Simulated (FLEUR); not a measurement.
**CsAu under changes of volume**

One of the cells (38.600 Å³/atom); the others are scaled copies at fixed shape and fractional positions:

```xyz
2
Lattice="4.2580 0.0000 0.0000 0.0000 4.2580 0.0000 0.0000 0.0000 4.2580" Properties=species:S:1:pos:R:3 pbc="T T T"
Au    0.0000    0.0000    0.0000
Cs    2.1290    2.1290    2.1290
```

- Program: FLEUR MaX-R8.1 (later development tree)
- Functional: r2SCAN
- Potentials or basis: all-electron
- Basis: FLAPW
- Kmax: 4.1 1/bohr
- k mesh: 6 × 6 × 6
- Occupations: fermi-dirac, width 0.05 eV
- Spin: no spin polarisation

```tsv
volume (Å³/atom)	energy over the lowest point (meV/atom)	gap on the mesh (eV)
36.284	10.61	1.21
37.056	5.15	1.24
38.600	0.00	1.29
40.144	?	?
40.916	8.29	1.40
```

Task: What does the run at 40.144 Å³/atom give?

Result: Energy over the lowest point 4.47 meV/atom; gap on the mesh 1.38 eV.

Worked out: A Birch-Murnaghan fit of order 2 (a polynomial in V^(-2/3)) to the other rows has its minimum at 38.64 Å³/atom with B0 = V·E''(V) = 21 GPa. It gives 3.82 meV/atom at 40.144 Å³/atom, against the run's 4.47. A parabola through the other rows of the gap, of slope 1.93 eV per unit of ln V there, gives 1.36 eV, against the run's 1.38.

Energies are extrapolated to zero smearing.

Caveats: the meta-GGA is that of a development version, with a GGA for the radial functions and cores and without core tails; spin-orbit coupling is left out, which moves the levels of the heavy elements.

A mesh can miss the band edges.

Cost: 5 timed runs behind this (r2SCAN equation of state; inputs of 2 atoms) took 77 to 98 s of wall time each (median 80 s), on one thread of Arm Neoverse V2. Launch command: `inpgen -f crystal.txt -profile fastHighL; fleur_MPI`. The hosts were shared with other jobs.
